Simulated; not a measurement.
# Cu (Fm-3m): notebook, part 2 of 3

### Step 3. Band structure, BLYP+D3(BJ)+ATM, non-collinear spin, program default start, spin-orbit coupling (cell strained at random at fixed volume)

run.py

```python
import json

import ase.io
import numpy as np

import dft as az

atoms = ase.io.read("POSCAR", format="vasp")

calculation = (
    az.Crystal.from_ase(atoms)
    .calculation()
    .basis(cutoff=350.0)
    .kpoints(10, 10, 10)
    .functional("blyp", dispersion="d3bjatm")
    .pseudopotentials(kind="paw_fr")
    .spin("noncollinear", soc=True)
    .scf(extra_bands=6)
    .occupations(method="gaussian", width=0.01)
    .band_structure(path=(((0.0, 0.5, 0.0), (0.0, 0.0, 0.0), (-0.5, -0.5, -0.5)), ((-0.5, 0.0, -0.5), (0.0, 0.0,
        0.0), (0.0, 0.0, 0.5)), ((0.0, 0.5, 0.5), (0.0, 0.0, 0.0), (-0.5, -0.5, 0.0)), ((-0.5, 0.0, 0.0), (0.0, 0.0,
        0.0))), intervals=14)
    .density()
    .potential()
    .output_files(volumetric_format="npy")
    .fat_bands()
    .electron_localization_function()
    .forces()
    .stress()
    .band_table(publish=True)
)
outcome = calculation.run(threads=2, events_out="events.jsonl")

report = outcome.report
for line in open("events.jsonl"):
    event = json.loads(line)
    if event["event"] == "scf_iter":
        d = event["data"]
        print(f"SCF {d['iter']:3d}  HF = {d['harris_foulkes_ev']:.6f} eV  dr2 = {d['dr2_ev']:.2e} eV")
    elif event["event"] in ("relax_step", "md_step"):
        d = event["data"]
        print(f"{event['event']} {d['step']:3d}  E = {d['lagrangian_ev']:.6f} eV")
np.set_printoptions(precision=5, suppress=True, linewidth=110)
print("converged:", report["converged"], "after", report["n_iterations"], "iterations")
print(f"free energy {report['free_energy_ev']:.6f} eV, Fermi level {report['fermi_energy_ev']:.4f} eV")
for key in ("band_edges_ev", "magnetization_mub", "site_moments_mub", "site_moments_nc_mub", "forces_ev_ang",
                "stress_gpa", "kpoints_frac", "eigenvalues_ev"):
    if report.get(key) is not None:
        print(key, np.array(report[key]), sep="\n")
```

POSCAR

```
Cu
1.0
    0.0121530000      1.8009180000      1.8177850000
    1.7888520000     -0.0016580000      1.8315960000
    1.7927900000      1.8186660000     -0.0055960000
Cu
1
Direct
   -0.0277640000      0.0335050000     -0.0111560000
```

Potentials or basis: as the typed override names.

On the command line:

```
> python run.py
```

Log:

```text
DeckWarning: basis.ecutwfc = 350 eV is below the records' recommended 420 eV, and the density's cutoff is lower with it unless basis.ecutrho_ratio is high enough to keep the records' density cutoff: compare with a run at a higher cutoff
PlacementWarning: RAYON_NUM_THREADS=2 ignored (pool sized by the plan → 2); use plan(threads=…)
SCF   1  HF = -6636.545488 eV  dr2 = 4.09e+00 eV
SCF   2  HF = -6635.926226 eV  dr2 = 2.81e-01 eV
SCF   3  HF = -6635.767688 eV  dr2 = 3.43e-02 eV
SCF   4  HF = -6635.745463 eV  dr2 = 3.30e-03 eV
SCF   5  HF = -6635.744542 eV  dr2 = 2.21e-05 eV
SCF   6  HF = -6635.744555 eV  dr2 = 2.76e-06 eV
SCF   7  HF = -6635.744554 eV  dr2 = 3.82e-07 eV
SCF   8  HF = -6635.744554 eV  dr2 = 4.38e-10 eV
converged: True after 8 iterations
free energy -6635.744554 eV, Fermi level 17.1500 eV
magnetization_mub
0.0
site_moments_nc_mub
[[0. 0. 0.]]
forces_ev_ang
[[0. 0. 0.]]
stress_gpa
[[-5.36417 -0.60039 -0.56298]
 [-0.60039 -6.66334  0.59991]
 [-0.56298  0.59991 -7.55643]]
kpoints_frac
[[ 0.   0.   0. ]
 [ 0.   0.   0.1]
 [ 0.   0.   0.2]
 ...
 [-0.5 -0.5  0.3]
 [-0.5 -0.5  0.4]
 [-0.5 -0.5 -0.5]]
eigenvalues_ev
[[-95.22633 -95.22633 -54.40447 ...  41.89145  41.89145  42.20102]
 [-95.22504 -95.22504 -54.4084  ...  40.76892  40.76892  41.33436]
 [-95.22162 -95.22162 -54.41872 ...  40.12258  40.12258  40.48133]
 ...
 [-95.21113 -95.21113 -54.45109 ...  31.22909  31.22909  34.76257]
 [-95.21211 -95.21211 -54.44821 ...  35.22847  35.22847  37.29143]
 [-95.2125  -95.2125  -54.44718 ...  38.2147   38.2147   38.76281]]
```

bands.tsv:

```text
# k_distance	band_0	band_1	band_2	band_3	band_4	band_5	band_6	band_7	band_8	band_9	band_10	band_11	band_12	band_13	band_14	band_15	band_16	band_17	band_18	band_19	band_20	band_21	band_22	band_23	band_24	sigma_x_0	sigma_x_1	sigma_x_2	sigma_x_3	sigma_x_4	sigma_x_5	sigma_x_6	sigma_x_7	sigma_x_8	sigma_x_9	sigma_x_10	sigma_x_11	sigma_x_12	sigma_x_13	sigma_x_14	sigma_x_15	sigma_x_16	sigma_x_17	sigma_x_18	sigma_x_19	sigma_x_20	sigma_x_21	sigma_x_22	sigma_x_23	sigma_x_24	sigma_y_0	sigma_y_1	sigma_y_2	sigma_y_3	sigma_y_4	sigma_y_5	sigma_y_6	sigma_y_7	sigma_y_8	sigma_y_9	sigma_y_10	sigma_y_11	sigma_y_12	sigma_y_13	sigma_y_14	sigma_y_15	sigma_y_16	sigma_y_17	sigma_y_18	sigma_y_19	sigma_y_20	sigma_y_21	sigma_y_22	sigma_y_23	sigma_y_24	sigma_z_0	sigma_z_1	sigma_z_2	sigma_z_3	sigma_z_4	sigma_z_5	sigma_z_6	sigma_z_7	sigma_z_8	sigma_z_9	sigma_z_10	sigma_z_11	sigma_z_12	sigma_z_13	sigma_z_14	sigma_z_15	sigma_z_16	sigma_z_17	sigma_z_18	sigma_z_19	sigma_z_20	sigma_z_21	sigma_z_22	sigma_z_23	sigma_z_24
# fermi_ev = 17.149982
# lock_threshold_ev = 1e-12
[... 114 lines left out ...]
10.585941	-112.370573	-112.370573	-71.571816	-71.571816	-68.975730	-68.975730	-68.949276	-68.949276	-7.617338	-7.617338	-3.246880	-3.246880	-2.994059	-2.994059	-2.745357	-2.745357	-2.241292	-2.241292	-2.124549	-2.124549	14.674966	14.674966	22.590978	22.590978	22.770111	-0.000001	0.000001	-0.057071	0.057071	-0.356427	0.356427	-0.225108	0.225108	-0.949825	0.949825	-0.944089	0.944089	0.107677	-0.107677	-0.203095	0.203095	0.052763	-0.052763	0.017384	-0.017384	-0.520334	0.520334	-0.129521	0.129521	0.331771	0.000000	-0.000000	-0.194113	0.194113	-0.127126	0.127126	0.326503	-0.326503	-0.047832	0.047832	-0.059556	0.059556	-0.462317	0.462317	0.250562	-0.250562	-0.132881	0.132881	-0.461908	0.461908	0.087333	-0.087333	0.284003	-0.284003	0.518938	-1.000000	1.000000	0.271440	-0.271440	0.264676	-0.264676	0.237998	-0.237998	-0.309018	0.309018	-0.238478	0.238478	-0.458567	0.458567	-0.218236	0.218236	-0.508631	0.508631	-0.405621	0.405621	0.848832	-0.848832	-0.636305	0.636305	-0.359943
10.694338	-112.372136	-112.372136	-71.567085	-71.567085	-68.966852	-68.966852	-68.947304	-68.947304	-8.093693	-8.093693	-3.209797	-3.209797	-3.002937	-3.002937	-2.775630	-2.775630	-2.268976	-2.268976	-2.164664	-2.164664	16.521645	16.521645	22.950355	22.950355	23.080201	0.000001	-0.000001	0.097166	-0.097166	-0.115083	0.115083	0.049756	-0.049756	0.841938	-0.841938	0.184626	-0.184626	-0.048904	0.048904	-0.085528	0.085528	-0.171195	0.171195	0.115510	-0.115510	-0.266000	0.266000	0.100796	-0.100796	-0.129779	0.000000	-0.000000	0.133586	-0.133586	-0.552046	0.552046	-0.101959	0.101959	0.014530	-0.014530	0.153887	-0.153887	0.411878	-0.411878	0.428230	-0.428230	-0.537373	0.537373	0.637084	-0.637084	-0.107830	0.107830	-0.083338	0.083338	-0.638680	-1.000000	1.000000	-0.291985	0.291985	0.206481	-0.206481	0.022117	-0.022117	0.539356	-0.539356	-0.918498	0.918498	0.435324	-0.435324	0.433225	-0.433225	0.204355	-0.204355	0.335955	-0.335955	-0.957393	0.957393	0.494263	-0.494263	-0.194235
10.802735	-112.373564	-112.373564	-71.562869	-71.562869	-68.958925	-68.958925	-68.945510	-68.945510	-8.498838	-8.498838	-3.165643	-3.165643	-3.027914	-3.027914	-2.824372	-2.824372	-2.269782	-2.269782	-2.176408	-2.176408	18.401682	18.401682	23.256438	23.256438	23.419419	-0.000000	0.000000	-0.050799	0.050799	-0.146882	0.146882	0.345808	-0.345808	-0.301263	0.301263	-0.716579	0.716579	0.144483	-0.144483	0.269753	-0.269753	0.744498	-0.744498	-0.266087	0.266087	0.035956	-0.035956	0.570209	-0.570209	0.699538	-0.000000	0.000000	-0.291308	0.291308	0.193272	-0.193272	-0.302729	0.302729	-0.415202	0.415202	0.473341	-0.473341	-0.224609	0.224609	0.186921	-0.186921	0.362546	-0.362546	0.252966	-0.252966	-0.466720	0.466720	-0.309135	0.309135	0.145259	1.000000	-1.000000	-0.150128	0.150128	0.201481	-0.201481	-0.233343	0.233343	0.858389	-0.858389	-0.313610	0.313610	-0.569823	0.569823	-0.166909	0.166909	-0.040928	0.040928	0.848217	-0.848217	0.882946	-0.882946	0.446634	-0.446634	0.318401
10.911132	-112.374701	-112.374701	-71.559305	-71.559305	-68.952287	-68.952287	-68.943915	-68.943915	-8.821887	-8.821887	-3.132108	-3.132108	-3.056853	-3.056853	-2.869615	-2.869615	-2.258875	-2.258875	-2.167648	-2.167648	20.280669	20.280669	23.435975	23.435975	23.844881	0.000000	-0.000000	-0.018086	0.018086	0.249245	-0.249245	0.344466	-0.344466	0.286661	-0.286661	-0.262529	0.262529	0.385106	-0.385106	0.377494	-0.377494	0.743481	-0.743481	0.801440	-0.801440	-0.146969	0.146969	-0.390366	0.390366	-0.620619	0.000000	-0.000000	-0.026341	0.026341	-0.263245	0.263245	-0.577068	0.577068	-0.185443	0.185443	0.377677	-0.377677	-0.383375	0.383375	-0.386547	0.386547	0.326407	-0.326407	0.224834	-0.224834	0.575980	-0.575980	-0.020045	0.020045	-0.139519	-1.000000	1.000000	-0.330978	0.330978	0.225415	-0.225415	-0.341253	0.341253	0.939909	-0.939909	-0.588592	0.588592	-0.680503	0.680503	-0.522585	0.522585	0.464401	-0.464401	0.414168	-0.414168	-0.802936	0.802936	0.863174	-0.863174	0.593542
11.019529	-112.375574	-112.375574	-71.556645	-71.556645	-68.947475	-68.947475	-68.942554	-68.942554	-9.056412	-9.056412	-3.128786	-3.128786	-3.072909	-3.072909	-2.895501	-2.895501	-2.246232	-2.246232	-2.151829	-2.151829	21.984429	21.984429	23.695456	23.695456	24.282813	-0.000000	0.000000	-0.182940	0.182940	0.117773	-0.117773	0.022509	-0.022509	0.536437	-0.536437	-0.522983	0.522983	-0.162261	0.162261	-0.128668	0.128668	-0.391327	0.391327	-0.465764	0.465764	0.002968	-0.002968	0.711255	-0.711255	0.784065	0.000000	-0.000000	-0.160533	0.160533	-0.171701	0.171701	0.419851	-0.419851	-0.797665	0.797665	0.227528	-0.227528	-0.046659	0.046659	-0.098874	0.098874	0.272076	-0.272076	0.549009	-0.549009	0.192014	-0.192014	-0.554383	0.554383	0.092106	1.000000	-1.000000	0.229871	-0.229871	0.249649	-0.249649	0.186340	-0.186340	-0.275608	0.275608	-0.351540	0.351540	0.528640	-0.528640	0.547677	-0.547677	0.819190	-0.819190	0.653765	-0.653765	-0.979907	0.979907	0.315944	-0.315944	0.123761
11.127926	-112.376123	-112.376123	-71.555005	-71.555005	-68.944817	-68.944817	-68.941393	-68.941393	-9.198520	-9.198520	-3.142639	-3.142639	-3.079282	-3.079282	-2.902101	-2.902101	-2.236650	-2.236650	-2.138927	-2.138927	22.868136	22.868136	24.488666	24.488666	24.767882	0.000000	-0.000000	0.162768	-0.162768	-0.343991	0.343991	0.102951	-0.102951	-0.305817	0.305817	-0.175625	0.175625	-0.062088	0.062088	0.086176	-0.086176	0.767565	-0.767565	0.116029	-0.116029	-0.196037	0.196037	-0.192562	0.192562	0.430351	-0.000000	0.000000	0.044342	-0.044342	-0.257663	0.257663	0.414695	-0.414695	0.118934	-0.118934	0.436426	-0.436426	0.307708	-0.307708	-0.196939	0.196939	-0.550643	0.550643	0.588858	-0.588858	-0.023340	0.023340	-0.463083	0.463083	0.230462	1.000000	-1.000000	0.286651	-0.286651	0.211342	-0.211342	-0.014144	0.014144	-0.944632	0.944632	-0.350129	0.350129	-0.683122	0.683122	0.552090	-0.552090	-0.221240	0.221240	0.769076	-0.769076	0.980242	-0.980242	-0.176267	0.176267	0.579456
11.236323	-112.376308	-112.376308	-71.554449	-71.554449	-68.944058	-68.944058	-68.940856	-68.940856	-9.246109	-9.246109	-3.149235	-3.149235	-3.082218	-3.082218	-2.902031	-2.902031	-2.233114	-2.233114	-2.134088	-2.134088	23.011191	23.011191	24.741473	24.741473	25.051036	-0.000000	0.000000	0.013050	-0.013050	-0.716517	0.716517	0.006723	-0.006723	-0.883011	0.883011	0.070557	-0.070557	0.218595	-0.218595	-0.127138	0.127138	0.174194	-0.174194	0.847151	-0.847151	-0.075315	0.075315	-0.368441	0.368441	0.282959	-0.000000	0.000000	0.077118	-0.077118	-0.347187	0.347187	-0.463283	0.463283	-0.093062	0.093062	0.572867	-0.572867	-0.174626	0.174626	0.202681	-0.202681	-0.591732	0.591732	0.028765	-0.028765	0.126468	-0.126468	0.215539	-0.215539	-0.339195	1.000000	-1.000000	0.323110	-0.323110	0.248369	-0.248369	0.144030	-0.144030	0.460034	-0.460034	0.266975	-0.266975	0.407479	-0.407479	-0.610036	0.610036	-0.719408	0.719408	-0.459889	0.459889	0.988863	-0.988863	0.669733	-0.669733	-0.717076
```

fatbands.tsv:

```text
# ik	k_distance	band	e_minus_ef	cu0_l0_3S_j1half	cu0_l0_4S_j1half	cu0_l1_3P_j1half	cu0_l1_3P_j3half	cu0_l2_3D_j3half	cu0_l2_3D_j5half
# fermi_ev = 17.149982
# lock_threshold_ev = 1e-12
# [0, 0.5, 0] at k_distance = 0.000000
# [0, 0, 0] at k_distance = 1.502358
# [-0.5, -0.5, -0.5] at k_distance = 3.006201
# [-0.5, 0, -0.5] at k_distance = 3.006201
# [0, 0, 0] at k_distance = 4.741419
# [0, 0, 0.5] at k_distance = 6.239287
# [0, 0.5, 0.5] at k_distance = 6.239287
# [0, 0, 0] at k_distance = 7.999602
# [-0.5, -0.5, 0] at k_distance = 9.718766
# [-0.5, 0, 0] at k_distance = 9.718766
# [0, 0, 0] at k_distance = 11.236323
# jumps = 29 58 87
# n_points = 102
0	0.000000	0	-112.362524	0.997616	0.000888	0.000000	0.000000	0.000557	0.000935
0	0.000000	1	-112.362524	0.997616	0.000888	0.000000	0.000000	0.000557	0.000935
0	0.000000	2	-71.597145	0.000000	0.000000	0.999711	0.000283	0.000000	0.000000
0	0.000000	3	-71.597145	0.000000	0.000000	0.999711	0.000283	0.000000	0.000000
0	0.000000	4	-69.023715	0.000000	0.000000	0.000278	0.999716	0.000000	0.000000
0	0.000000	5	-69.023715	0.000000	0.000000	0.000278	0.999716	0.000000	0.000000
[... 717 lines left out ...]
28	3.006201	23	21.064719	0.000000	0.000000	0.000001	0.000001	0.000000	0.000000
28	3.006201	24	21.612824	0.000000	0.000000	0.000001	0.000002	0.000000	0.000000

29	3.006201	0	-112.357784	0.994315	0.005019	0.000000	0.000000	0.000250	0.000413
29	3.006201	1	-112.357784	0.994315	0.005019	0.000000	0.000000	0.000250	0.000413
29	3.006201	2	-71.610594	0.000000	0.000000	0.999864	0.000129	0.000000	0.000000
29	3.006201	3	-71.610594	0.000000	0.000000	0.999864	0.000129	0.000000	0.000000
29	3.006201	4	-69.029490	0.000000	0.000000	0.000128	0.999867	0.000000	0.000000
29	3.006201	5	-69.029490	0.000000	0.000000	0.000128	0.999867	0.000000	0.000000
[... 717 lines left out ...]
57	6.239287	23	21.263813	0.000000	0.000000	0.000001	0.000001	0.000000	0.000000
57	6.239287	24	21.977341	0.000000	0.000000	0.000001	0.000001	0.000000	0.000000

58	6.239287	0	-112.357013	0.993787	0.005609	0.000000	0.000000	0.000226	0.000374
58	6.239287	1	-112.357013	0.993787	0.005609	0.000000	0.000000	0.000226	0.000374
58	6.239287	2	-71.612819	0.000000	0.000000	0.999889	0.000105	0.000000	0.000000
58	6.239287	3	-71.612819	0.000000	0.000000	0.999889	0.000105	0.000000	0.000000
58	6.239287	4	-69.030025	0.000000	0.000000	0.000105	0.999890	0.000000	0.000000
58	6.239287	5	-69.030025	0.000000	0.000000	0.000105	0.999890	0.000000	0.000000
[... 717 lines left out ...]
86	9.718766	23	13.090316	0.000000	0.000000	0.000001	0.000002	0.000000	0.000000
86	9.718766	24	13.563729	0.000000	0.000000	0.000001	0.000002	0.000000	0.000000

87	9.718766	0	-112.361516	0.997406	0.001132	0.000000	0.000000	0.000545	0.000914
87	9.718766	1	-112.361516	0.997406	0.001132	0.000000	0.000000	0.000545	0.000914
87	9.718766	2	-71.599503	0.000000	0.000000	0.999700	0.000293	0.000000	0.000000
87	9.718766	3	-71.599503	0.000000	0.000000	0.999700	0.000293	0.000000	0.000000
87	9.718766	4	-69.026861	0.000000	0.000000	0.000290	0.999704	0.000000	0.000000
87	9.718766	5	-69.026861	0.000000	0.000000	0.000290	0.999704	0.000000	0.000000
[... 340 lines left out ...]
100	11.127926	21	22.868136	0.000000	0.000000	0.000000	0.000000	0.000001	0.000002
100	11.127926	22	24.488666	0.000000	0.000003	0.000003	0.000000	0.000001	0.000001
100	11.127926	23	24.488666	0.000000	0.000003	0.000003	0.0
```

It took 25 s on 2 threads of Arm Neoverse V1, shared host; peak memory 0.66 GiB.

The run converged, but some of its settings lie outside the range that counts as converged (typed here: basis.ecutwfc = 350 eV; hamiltonian.pseudopotentials = kind paw_fr; magnetization = noncollinear True, spin_orbit True), so its numbers aren't taken as properties of the crystal.

Results:

```
Free energy            : -6635.7446 eV
Pressure               : -6.5 GPa
Band gap on the k mesh : none (metal or under the smearing width)
Net moment             : 0.00 μB per cell
Absolute moment        : 0.00 μB per cell
```

Caveat: the potentials were made for another functional, which shifts forces and pressure; the pressure holds a Pulay correction of +3.4 GPa for the finite cutoff; pairwise dispersion overbinds metals, which lowers pressure and volume; the cutoff lies under the one recommended for these potentials.

### Step 4. Elastic constants, PBE+D3(BJ)+U

run.py

```python
import json

import ase.io
import numpy as np
import spglib
from ase.calculators.calculator import CalculationFailed, Calculator
from ase.stress import full_3x3_to_voigt_6_stress
from ase.units import GPa

import dft as az

class DftCalculator(Calculator):
    implemented_properties = ["energy", "free_energy", "forces", "stress", "magmom"]

    def calculate(self, atoms, properties, system_changes):
        super().calculate(atoms, properties, system_changes)
        structure = atoms.copy()
        structure.set_constraint()
        structure.set_momenta(None)
        structure.set_masses(None)
        outcome = (
            az.Crystal.from_ase(structure)
            .calculation()
            .accuracy("low")
            .basis(xc_grid=2)
            .kpoints(8, 8, 8)
            .functional("pbe", dispersion="d3bj")
            .pseudopotentials(kind="nc", accuracy="standard")
            .hubbard(double_counting="amf")
            .hubbard("Cu", "d", u_eff=2.0)
            .scf(tolerance=2e-10)
            .occupations(method="gaussian", width=0.1)
            .forces()
            .stress()
            .run(threads=2)
        )
        if not outcome.report["converged"]:
            raise CalculationFailed("SCF not converged")
        report = outcome.report
        self.results = {
            "free_energy": report["lagrangian_ev"],
            "energy": report["lagrangian_ev"],
            "forces": np.array(report["forces_ev_ang"]),
            "stress": -GPa * full_3x3_to_voigt_6_stress(report["stress_gpa"]),
            "magmom": report["magnetization_mub"],
        }

np.set_printoptions(precision=5, suppress=True, linewidth=110)
atoms = ase.io.read("Cu.cif")
cell, frac, numbers = spglib.find_primitive((atoms.cell[:], atoms.get_scaled_positions(), atoms.numbers), symprec=1e-5)
atoms = ase.Atoms(numbers, cell=cell, scaled_positions=frac, pbc=True)
atoms.calc = DftCalculator()
cell = atoms.cell[:].copy()
pairs = [(0, 0), (1, 1), (2, 2), (1, 2), (0, 2), (0, 1)]
C = np.zeros((6, 6))
for j, (a, b) in enumerate(pairs):
    stress = []
    for e in (0.003, -0.003):
        strain = np.eye(3)
        strain[a, b] += e if a == b else e / 2
        strain[b, a] = strain[a, b]
        atoms.set_cell(cell @ strain, scale_atoms=True)
        stress.append(atoms.get_stress())
    C[:, j] = (stress[0] - stress[1]) / (2 * 0.003) / GPa
print("clamped-ion stress-strain coefficients (GPa, Voigt)", C.round(1), sep="\n")
print(f"Voigt bulk modulus {(C[:3, :3].sum()) / 9:.1f} GPa")
json.dump({"C": C.tolist()}, open("results.json", "w"))
```

Cu.cif is that of step 2.

Potentials or basis: PseudoDojo standard.

On the command line:

```
> python run.py
```

It took 40 s on 2 threads of Arm Neoverse V1, shared host; peak memory 0.48 GiB.

The run converged, but some of its settings lie outside the range that counts as converged (typed here: accuracy = low; hamiltonian.hubbard = {"sites": [{"species": "Cu", "l": "d", "u_eff": 2.0}], "double_counting": "amf"}), so its numbers aren't taken as properties of the crystal.

Results:

```yaml
Elastic_constants_C11_C12_C44: 159, 127, 55 GPa
Voigt_bulk_modulus: 137 GPa
```

Caveat: the k mesh is coarse (spacing up to 0.38 Å⁻¹), so the values aren't converged; the U is typed as a test and isn't derived for this compound; the thresholds are loose for stress.

(Continued in part 3 of 3.)
